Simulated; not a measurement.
Predict the output of the script below (the DFT code, driven from Python).

`edit_rbcl.py`
```python
'''Keys set on an Input object, for RbCl.'''

from dataclasses import dataclass
import warnings

import dft as az
import pandas as pd


@dataclass(frozen=True)
class RunConfig:
    functional: str = 'PBEsol'
    dispersion: str = 'd4'
    mesh: tuple[int, ...] = (6, 6, 6)


settings = RunConfig()

warnings.simplefilter('ignore', az.DeckWarning)

structure = (
    az.Lattice.of([3.935971, 0.0, 0.0], [0.0, 3.935971, 0.0], [0.0, 0.0, 3.935971])
    .atom('Rb', [0.0, 0.0, 0.0])
    .atom('Cl', [0.5, 0.5, 0.5])
)

calc = (
    structure.calculation()
    .functional(settings.functional, dispersion=settings.dispersion)
    .pseudopotentials('paw')
    .kpoints(*settings.mesh)
    .occupations(az.OccupationsMethod.FIXED)  # whole-number filling, right only where there is a gap
    .band_table()  # levels at the mesh points
)
typed = calc.input()
rows = []
for value in [0.0001, 1e-06, 1e-08]:
    edited = typed.set(az.key.scf.convergence.dr2_threshold, value)
    rep = az.Session.from_dict(edited).plan().execute().report
    rows.append((value, rep['free_energy_ev'], rep['n_iterations'], len(rep['eigenvalues_ev'][0]) if 'eigenvalues_ev' in rep else 0))
print(pd.DataFrame(rows, columns=['threshold eV', 'F eV', 'iterations', 'bands listed']).round(4).to_string(index=False))
```

```console
$ python edit_rbcl.py
 threshold eV       F eV  iterations  bands listed
       0.0001 -4281.7592           6            12
       0.0000 -4281.7592           6            12
       0.0000 -4281.7592           6            12
```

Total energies depend on the potentials; only differences at equal settings carry meaning. A total without «per atom» is that of the whole cell that was run. This cell is a computed structure, which may not be the phase found in nature. Hardware and time: 3.4 s on 1 thread of Arm Neoverse V2 (shared host), peak memory 0.38 GiB.
